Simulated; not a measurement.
Free-standing chains of the atoms of AgBr, named by their start (strip: triangular double chain, ladder: square double chain); atoms and period are relaxed, and energies count from relaxed bulk AgBr (Fm-3m, 22.85 Å³/atom, gap on the mesh 0.50 eV).

Computed with DFT PBEsol, scalar-relativistic, plane waves, PAW.

Settings: cutoff 420 eV, Γ-centred mesh 1×1×14 on the computed 2-atom cell, Gaussian smearing of 0.05 eV; collinear spin from starting moments 0.5 0.5 μB.

Start (zigzag chain):

```xyz
2
Lattice="10.1000 0.0000 0.0000 0.0000 9.3000 0.0000 0.0000 0.0000 4.5970" Properties=species:S:1:pos:R:3 pbc="T T T"
Ag    4.4754    4.6500    0.0000
Br    5.6246    4.6500    2.2985
```

Q: Relax it.

A: The free energy falls by 73 meV/atom.

- excess energy (eV per host atom): 0.363
- period (Å): 4.684
- gap on the mesh (eV): 2.95
- highest filled level or Fermi level under vacuum (eV): 6.39
- size of the moment (μB per cell): 0.00

Relaxed structure:
```yaml
crystal:
  lattice:
    - [10.10000, 0.00000, 0.00000]
    - [0.00000, 9.30000, 0.00000]
    - [0.00000, 0.00000, 4.68358]
  atoms:
    - { symbol: Ag, position: [0.46563, 0.50000, 0.00000] }
    - { symbol: Br, position: [0.53437, 0.50000, 0.50000] }
```

Each run keeps its start's symmetry and one magnetic start, so lower states can exist.

Time: 90 s on 2 threads of Arm Neoverse N1, on a shared host, peak memory 0.6 GiB.